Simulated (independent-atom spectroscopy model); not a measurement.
## Ion backscattering of Si₂N₂O

Material: Si₂N₂O, density 2.817 g/cm³ (from a cell in the Crystallography Open Database). Calculated for a thin film: kinematic factor at the mean atomic weight, Rutherford cross section in the laboratory frame with L'Ecuyer screening, area = atoms × cross section. Energy loss, isotope splitting and nuclear resonances are left out, resolution is ideal, and atoms about as light as the ion give no peak.

Conditions: 0.2 MeV ¹H ions, scattering angle 160°.

| energy (keV) | assignment | relative intensity | kinematic factor | cross section (b/sr) |
| --- | --- | --- | --- | --- |
| 151.2 | N | 24.9 | 0.7562 | 1.67 |
| 156.6 | O | 16.3 | 0.7830 | 2.18 |
| 174.0 | Si | 100.0 | 0.8701 | 6.68 |
